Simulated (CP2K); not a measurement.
Runs of CP2K 2026.2 on CuO. The typed cell holds 4 atoms: a = 2.883 Å, b = 2.899 Å, c = 5.178 Å, α = 95.58°, β = 94.58°, γ = 73.84°. 

```tsv
task	level	potentials or basis	smearing	EPS_DEFAULT	NGRIDS	CUTOFF of the grids	points a segment of the path (NPOINTS)	bands added on the path	gap on the mesh (eV)	pressure (GPa)	largest force (eV/Å)
single point	PBE	POTENTIAL_UZH Cu GTH-PBE-q11, O GTH-PBE-q6; TZVP-MOLOPT-PBE-GTH basis	fermi-dirac 0.05 eV	1.0E-10	5	600 Ry	-	-	none	102.0	43.10
band structure	PBEsol	POTENTIAL_UZH Cu GTH-PBE-q11, O GTH-PBE-q6; TZVP-MOLOPT-PBE-GTH basis	fermi-dirac 0.05 eV	1.0E-10	4	600 Ry	6	2	none	94.8	(b)
band structure	LDA	GTH_POTENTIALS Cu GTH-PADE-q11, O GTH-PADE-q6; TZVP-MOLOPT-PBE-GTH basis	fermi-dirac 0.1 eV	1.0E-9	4	600 Ry	6	2	none	85.9	41.34
band structure	PBE	POTENTIAL_UZH Cu GTH-PBE-q11, O GTH-PBE-q6; TZVP-MOLOPT-PBE-GTH basis	fermi-dirac 0.1 eV	1.0E-10	5	600 Ry	8	6	none	(a)	43.10
band structure	r2SCAN	POTENTIAL_UZH Cu GTH-SCAN-q11, O GTH-SCAN-q6; TZVP-MOLOPT-SCAN-GTH basis	fermi-dirac 0.05 eV	1.0E-9	4	850 Ry	8	4	none	94.8	43.01
```

Alike in all rows: no spin polarisation; cell all atoms moved at random, sigma 0.25 Å a component, cell strained at random, sigma 0.03; k mesh 10 × 10 × 5.

Fill in the values left out.

(a) 102.2; (b) 42.61.

Caveats: the cell as given lies far from equilibrium; so large a pressure means that the cell lies far from this level's equilibrium, or that cutoff or potentials fall short; the basis of atomic orbitals isn't converged, which shifts pressures, moduli and gaps; the run has no spin polarisation; semilocal functionals often make such compounds metallic where correlation or magnetic order opens a gap, which also shifts bond lengths; forces of over 1 eV/Å show positions far from the minimum, so gaps and moduli don't describe the material at rest (some runs); the potentials were made for another functional, which shifts forces and pressure (some runs).

A gap of «none» marks a metal or a gap under the smearing width.

Wall time of the runs with 4 atoms in the input: LDA band structure, 2.8 min; PBE band structure, 3.1 min; PBEsol band structure, 3.2 min; PBE single point, 3.3 min; r2SCAN band structure, 4.9 min. They ran on 2 MPI ranks of Arm Neoverse V1. Launch command of the longest: `OMP_NUM_THREADS=1 mpirun -n 2 cp2k.psmp -i cuo_bands.inp -o cuo_bands.out`. Each time covers all that its run computed. The hosts were shared with other jobs, which can slow a run.
